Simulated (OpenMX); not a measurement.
The system is Ge2Mo.

```
CELL_PARAMETERS angstrom
-1.66010 1.66010 4.09319
1.66010 -1.66010 4.09319
1.66010 1.66010 -4.09319
ATOMIC_POSITIONS crystal
Mo 0.00000 0.00000 0.00000
Ge 0.33833 0.33833 0.00000
Ge 0.66167 0.66167 0.00000
```

The cell comes from a database or a generator and needn't be the stable form of this composition.

```yaml
Program: OpenMX 3.8.5
Task: single point
Functional: PBE
Potentials_or_basis: OpenMX 2013 PBE set, Mo7.0-s3p2d2, Ge7.0-s3p2d2, grid cutoff 400 Ry
k_mesh: 11 × 11 × 11
Occupations: fermi-dirac, width 0.05 eV
Spin: no spin polarisation
```

On this cell: pressure 7.1 GPa; largest force 0.145 eV/Å; band gap on the k mesh none (metal or under the smearing width).

The same run follows on a disturbed copy (atoms moved at random, drawn with an rms of 0.05 Å):

```
CELL_PARAMETERS angstrom
-1.66010 1.66010 4.09319
1.66010 -1.66010 4.09319
1.66010 1.66010 -4.09319
ATOMIC_POSITIONS crystal
Mo 0.01634 0.99462 0.00767
Ge 0.33169 0.32600 0.98236
Ge 0.66364 0.66549 0.00999
```

**Question.** What changes?

**Answer.** The energy (extrapolated to zero smearing) moves by +10.1 meV/atom; pressure 7.6 GPa; largest force 0.555 eV/Å; band gap on the k mesh none (metal or under the smearing width).

Forces in eV/Å, atoms in the order of the input:
```
Mo   0.140 -0.428 -0.237
Ge   0.253  0.377 -0.152
Ge  -0.394  0.049  0.388
```

Caveats: the basis of atomic orbitals isn't converged, which shifts pressures, moduli and gaps.

Cost: two timed runs behind this (PBE single point; inputs of 3 atoms) took 3 min of wall time each, on one thread of Arm Neoverse V2. Launch command: `openmx Ge2Mo.dat -nt 1 > Ge2Mo.std`. The hosts were shared, so the times are rough.
